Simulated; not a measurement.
Input and command of a calculation (plane waves; scalar-relativistic PAW potentials unless the input names others):

```yaml
crystal:
  lattice:
    - [2.5019251164, 0.0, 0.0]
    - [-1.2509625582, 2.1667307091, 0.0]
    - [0.0, 0.0, 7.0727277036]
  atoms:
    - { symbol: B, position: [0.3333333333, 0.6666666667, 0.25] }
    - { symbol: B, position: [0.6666666667, 0.3333333333, 0.75] }
    - { symbol: "N", position: [0.3333333333, 0.6666666667, 0.75] }
    - { symbol: "N", position: [0.6666666667, 0.3333333333, 0.25] }
basis:
  ecutwfc: 500
kpoints:
  mp_grid: { grid: [12, 12, 4] }
hamiltonian:
  xc: r2scan
scf:
  occupations: { method: gaussian, width: 0.02 }
  max_iter: 80
output:
  forces: true
  eigenvalues: true
  stress: true
total_charge: 4
```

```bash
dft run input.yaml --threads 1 --pin off --max-ram 2560MiB --backend cpu --events-out ev --progress --plain --runs-dir out
```

Abridged log:
```
Basis set: ecut = 500 eV, 991 PW (Γ), exchange–correlation on 80×80×216 points (64 copies of the dense FFT grid, shifted against one another)
Bands: 10, of which v1, the nominal top of the filled ones, is band 6 counted from 1 (5 counted from 0)
Symmetry: 24 space group operations
k-points: 57 of 576
SCF iter   1: F=—  HF=-1096.987546 eV  |F-HF|=—  |Δ(HF+E_count)|=         —  Δρ=2.54e-1  dr2=1.44e1  dr2_τ=4.65e-1  ethr=1.77e-3  ⟨swp⟩=6.0  Hψ=4149  notcnv=0
SCF iter   2: F=—  HF=-1092.799801 eV  |F-HF|=—  |Δ(HF+E_count)|=    4.19e0  Δρ=7.24e-2  dr2=1.26e0  dr2_τ=1.03e-1  ethr=1.77e-3  ⟨swp⟩=4.4  Hψ=2050  notcnv=0
SCF iter   3: F=—  HF=-1092.819823 eV  |F-HF|=—  |Δ(HF+E_count)|=   2.00e-2  Δρ=1.88e-2  dr2=8.00e-2  dr2_τ=4.71e-3  ethr=1.77e-3  ⟨swp⟩=3.4  Hψ=1390  notcnv=0  defer=4
SCF iter   4: F=—  HF=-1092.814701 eV  |F-HF|=—  |Δ(HF+E_count)|=   5.12e-3  Δρ=5.75e-3  dr2=7.74e-3  dr2_τ=3.93e-4  ethr=6.67e-4  ⟨swp⟩=2.7  Hψ=1125  notcnv=0  defer=4
SCF iter   5: F=—  HF=-1092.814828 eV  |F-HF|=—  |Δ(HF+E_count)|=   1.26e-4  Δρ=9.94e-4  dr2=1.41e-4  dr2_τ=1.07e-5  ethr=6.45e-5  ⟨swp⟩=2.2  Hψ=1113  notcnv=0  defer=4
SCF iter   6: F=—  HF=-1092.814857 eV  |F-HF|=—  |Δ(HF+E_count)|=   2.96e-5  Δρ=1.03e-4  dr2=1.73e-6  dr2_τ=1.25e-7  ethr=1.18e-6  ⟨swp⟩=2.3  Hψ=955  notcnv=0  defer=4
SCF iter   7: F=—  HF=-1092.814860 eV  |F-HF|=—  |Δ(HF+E_count)|=   2.31e-6  Δρ=3.85e-6  dr2=1.52e-9  dr2_τ=1.19e-9  ethr=8.33e-10  ⟨swp⟩=7.2  Hψ=3762  notcnv=0
SCF iter   8: F=-1092.814860 eV  HF=-1092.814860 eV  |F-HF|=4.87e-11  |Δ(HF+E_count)|=   6.69e-9  Δρ=9.94e-7  dr2=1.53e-10  dr2_τ=1.96e-11  ethr=1.27e-11  ⟨swp⟩=1.4  Hψ=1735  notcnv=0
SCF 1 converged in 8 iterations: F = -1092.814860 eV  dr2 = 1.53e-10
SCF converged after 8 iterations
Free energy (F): -1092.814860 eV
Harris-Foulkes:  -1092.814860 eV  (|F-HF|=4.87e-11)
Internal energy: -1092.813766 eV  (E = F + TS)
E sigma→0 (E₀):  -1092.814313 eV
Entropy (-TS):   -0.001094 eV (-0.274 meV/atom)
Fermi energy:    -1.587968 eV
--- Forces (eV/Å), atoms counted from 1 ---
  atom   1  B      0.00000000     0.00000000     0.00000000
  atom   2  B      0.00000000     0.00000000     0.00000000
  atom   3  N      0.00000000     0.00000000     0.00000000
  atom   4  N      0.00000000     0.00000000     0.00000000
--- Stress (GPa, compression-positive) ---
      132.794181       0.000000       0.000000
        0.000000     132.794181       0.000000
        0.000000       0.000000     -20.321021
  P = ⅓ Tr σ = 81.7558 GPa (817.558 kbar)
```

What should be changed?

The fault is a net charge on a solid that should be neutral, 4 electrons a cell too few, offset by a uniform background, so that energy and pressure hang on that convention (total_charge: not typed → 4, the first being the value of the sound run). Setting it back cures it. The run converged all the same, with a total energy on another zero, pressure 81.76 GPa (with the neutralising background of the charged cell), largest force 0.000 eV/Å, no gap on the mesh, so convergence alone doesn't show that an input is right. A reference run on usual settings, whose relaxation ended at this geometry, converged, and the end of its own relaxation has pressure -0.45 GPa, largest force 0.000 eV/Å, gap on the mesh 4.93 eV.

It took 5.2 s on 1 thread of Arm Neoverse V1 (shared host), peak memory 0.39 GiB.